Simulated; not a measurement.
**(Cd,Hg) mixing in the structure of CdTe**

Computed with an electronic-structure code, DFT PBE, scalar-relativistic, plane waves, PAW. Run with 420 eV cutoff, 6×6×6 k-mesh, Gaussian smearing of 0.10 eV, no spin polarisation.

Starting point, cell and atoms relaxed:

```
Cd Te
1.0
     6.61926    3.30963   -3.30963
     3.30963    6.61926    3.30963
     6.61926   -3.30963    3.30963
Cd Te
6 6
Direct
  0.50000 0.00000 0.50000
  0.83333 0.33333 0.50000
  0.00000 0.00000 0.00000
  0.33333 0.33333 0.00000
  0.66667 0.66667 0.00000
  0.16667 0.66667 0.50000
  0.45833 0.33333 0.62500
  0.79167 0.66667 0.62500
  0.95833 0.33333 0.12500
  0.29167 0.66667 0.12500
  0.62500 0.00000 0.12500
  0.12500 0.00000 0.62500
```

Hg takes some of the 6 Cd sites (atoms counted from 1 in the order above); cell and atoms are relaxed within the symmetry of each ordered start. The mixing energy is per mixed site over the two end members in this structure and cell, which needn't be the stable phases, so a gain doesn't show that the mixture is stable. These are small ordered cells, not random alloys. Gaps are Kohn–Sham gaps, read on the k-mesh where the zone wasn't searched.

Spin-orbit coupling is left out, which matters for the bands and energies of heavy elements.

End members: CdTe at 36.25 Å³/atom and HgTe at 36.76 Å³/atom.

Do Cd and Hg mix with a gain or a cost in energy here?

With a cost in all cells computed: 4.2 meV/site at x = 0.167 (sites 2), 7.8 meV/site at x = 0.500 (sites 1 3 5), 7.2 meV/site at x = 0.667 (sites 1 2 4 5), 4.2 meV/site at x = 0.833 (sites 1 2 3 4 6).

How well does Vegard's rule hold for the volume?

The excess over the straight line is -0.03 % at x = 0.167, +0.03 % at x = 0.500, +0.03 % at x = 0.667, +0.03 % at x = 0.833.

Cost: 6 runs of about 72 core-minutes in all, on Intel Xeon 6975P-C (Granite Rapids) (shared hosts).